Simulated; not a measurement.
MnO2:

```
Mn O
1.0
     2.85496    0.00000    0.00000
    -1.42748    2.47246    0.00000
     0.00000    0.00000   10.22174
Mn O
2 4
Direct
  0.00000 0.00000 0.50000
  0.00000 0.00000 0.00000
  0.66667 0.33333 0.40686
  0.66667 0.33333 0.09314
  0.33333 0.66667 0.59314
  0.33333 0.66667 0.90686
```

Measurements of this composition are mostly on another form, of space group No. 136.

Base run:

```yaml
Program: an electronic-structure code
Functional: r2SCAN
Potentials_or_basis: all-electron LAPW, scalar-relativistic
Cutoff: 418 eV (chosen from the basis error)
Basis_error_allowed: 0.002 eV/atom
k_mesh: 11 × 11 × 3
Occupations: fermi-dirac, width 0.05 eV
Spin: collinear spin, ferromagnetic start
Starting_moments: "[4.0, 4.0, 0.0, 0.0, 0.0, 0.0] μB"
```

Its results: band gap on the k mesh 2.05 eV, indirect (least direct gap 2.13 eV); pressure -1.2 GPa; net moment 6.00 μB per cell; site moments Mn +2.81; O +0.02 μB; largest force 0.125 eV/Å.

The run is repeated on the same cell with these changes: functional from r2SCAN to PBEsol. What comes out?

Band gap on the k mesh 0.81 eV, indirect (least direct gap 0.86 eV); pressure -2.3 GPa; net moment 6.00 μB per cell; site moments Mn +2.72; O +0.05 μB; largest force 0.188 eV/Å.

r2SCAN gives the wider gap, since meta-GGAs in the generalised Kohn-Sham scheme recover part of the derivative discontinuity.

Caveats: only a ferromagnetic start was run, and an antiferromagnetic order may lie lower in energy.

Wall time of the runs with 6 atoms in the input: PBEsol band structure, 1.8 min; r2SCAN band structure, 2.3 min. They ran on 4 threads of Intel Xeon at 2.5 GHz (Skylake/Cascade Lake). Launch command: `dft run input.yaml --threads 4 --pin off --max-ram 14336MiB --backend cpu --events-out ev --progress --plain --runs-dir out`. Each time covers all that its run computed. The hosts were shared with other jobs. The program was a development build.
